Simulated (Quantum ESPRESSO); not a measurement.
ZrSeS under changes of volume

One of the cells (25.311 Å³/atom); the others are scaled copies at fixed shape and fractional positions:

```
Zr Se S
1.0
     3.75002    0.00000    0.00000
    -1.87501    3.24762    0.00000
     0.00000    0.00000    6.23482
Zr Se S
1 1 1
Direct
  0.00000 0.00000 0.01251
  0.66667 0.33333 0.75338
  0.33333 0.66667 0.23411
```

The cell comes from a database or a generator and needn't be the stable form of this composition.

```yaml
Program: Quantum ESPRESSO 7.5
Functional: PBEsol
Potentials_or_basis: GBRV 1.5 PBEsol
Cutoff: 612 eV
Density_cutoff: 4898 eV
k_mesh: 8 × 8 × 5
Occupations: fermi-dirac, width 0.05 eV
Spin: no spin polarisation
```

| volume (Å³/atom) | energy over the lowest point (meV/atom) | pressure (GPa) | gap on the mesh (eV) | largest force (eV/Å) |
| --- | --- | --- | --- | --- |
| 23.792 | ? | ? | ? | ? |
| 24.298 | 0.00 | 0.9 | 0.59 | 0.385 |
| 24.804 | 0.03 | -0.9 | 0.62 | 0.140 |
| 25.311 | 5.39 | -2.5 | 0.65 | 0.184 |
| 25.817 | 15.55 | -3.9 | 0.67 | 0.388 |
| 26.323 | 30.03 | -5.2 | 0.69 | 0.578 |
| 26.829 | 48.41 | -6.4 | 0.71 | 0.754 |

**Question.** What does the run at 23.792 Å³/atom give?

**Answer.** Energy over the lowest point 5.89 meV/atom; pressure 2.9 GPa; gap on the mesh 0.56 eV; largest force 0.649 eV/Å.

Worked out: A Birch-Murnaghan fit of order 3 (a polynomial in V^(-2/3)) to the other rows has its minimum at 24.55 Å³/atom with B0 = V·E''(V) = 86 GPa and B' = 4.1 at fixed shape and positions, which overstates the stiffness. It gives 5.88 meV/atom at 23.792 Å³/atom, against the run's 5.89, and -dE/dV = 2.9 GPa, against 2.9. A straight line through the other rows of the gap, of slope 1.2 eV per unit of ln V, extrapolates to 0.57 eV, against the run's 0.56.

Energies are extrapolated to zero smearing.

Caveats: an odd mesh through Γ misses points on the zone boundary, where band edges often lie; this functional lacks dispersion, which binds the layers, so the pressure and a relaxed spacing across them are unreliable. Spin-orbit coupling on Se, Zr is left out.

Cost: 7 timed runs behind this (PBEsol single point; inputs of 3 atoms) took 26 to 27 s of wall time each (median 27 s), on 2 MPI ranks of Arm Neoverse V2. Launch command: `OMP_NUM_THREADS=1 mpirun -n 2 pw.x -nk 2 -in pw.in > pw.out`. The hosts were shared with other jobs, which can slow a run.
